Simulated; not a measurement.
Crystal: GaP.

```xyz
4
Lattice="3.8417 0.0000 0.0000 -1.9209 3.3270 0.0000 0.0000 0.0000 6.3329" Properties=species:S:1:pos:R:3 pbc="T T T"
Ga    0.0000    2.2180    0.0003
Ga    1.9209    1.1090    3.1668
P     0.0000    2.2180    2.3682
P     1.9209    1.1090    5.5346
```

Measurements of this composition are mostly on another form, of space group No. 216.

```yaml
Program: an electronic-structure code
Task: relaxation of cell and atoms
Functional: BLYP
Potentials_or_basis: built-in PAW
Cutoff: "420 eV (not typed: the program's choice for these potentials)"
k_mesh: 8 × 8 × 4
Occupations: fermi-dirac, width 0.05 eV
Spin: no spin polarisation
```

At the start: volume 20.24 Å³/atom.

**Question.** How do energy, volume and symmetry change on relaxing?

**Answer.** It ends after 5 steps and the volume is 21.93 Å³/atom (+8.4 %); space group P6_3mc (No. 186, to 0.05 Å).

Step by step:
| step | energy change (eV) | largest force (eV/Å) | volume (Å³) |
| --- | --- | --- | --- |
| 1 | 0.0000 | 0.0099 | 80.94 |
| 2 | -0.1093 | 0.0035 | 85.39 |
| 3 | -0.1220 | 0.0058 | 87.43 |
| 4 | -0.1222 | 0.0007 | 87.74 |
| 5 | -0.1241 | 0.0007 | 87.74 |

Final structure:
```
Ga P
1.0
     3.94580    0.00000    0.00000
    -1.97290    3.41716    0.00000
     0.00000    0.00000    6.50720
Ga P
2 2
Direct
  0.33333 0.66667 0.99993
  0.66667 0.33333 0.49993
  0.33333 0.66667 0.37407
  0.66667 0.33333 0.87407
```

Caveat: the plane-wave basis is chosen anew once the cell has moved, so the energies of steps on either side of that aren't comparable; the PAW data sets come from PBE, with cores solved anew for the run's functional, which leaves a small shift of forces and pressure.

The BLYP cell relaxation behind this (4 atoms in its input) took 15 s on 2 threads of Intel Xeon at 2.7 GHz, with a peak memory of 0.4 GiB. Command: `dft run input.yaml --threads 2 --pin off --max-ram 5632MiB --backend cpu --events-out ev --progress --plain --runs-dir out`. The host was shared, so the time is rough. The program was a development build.
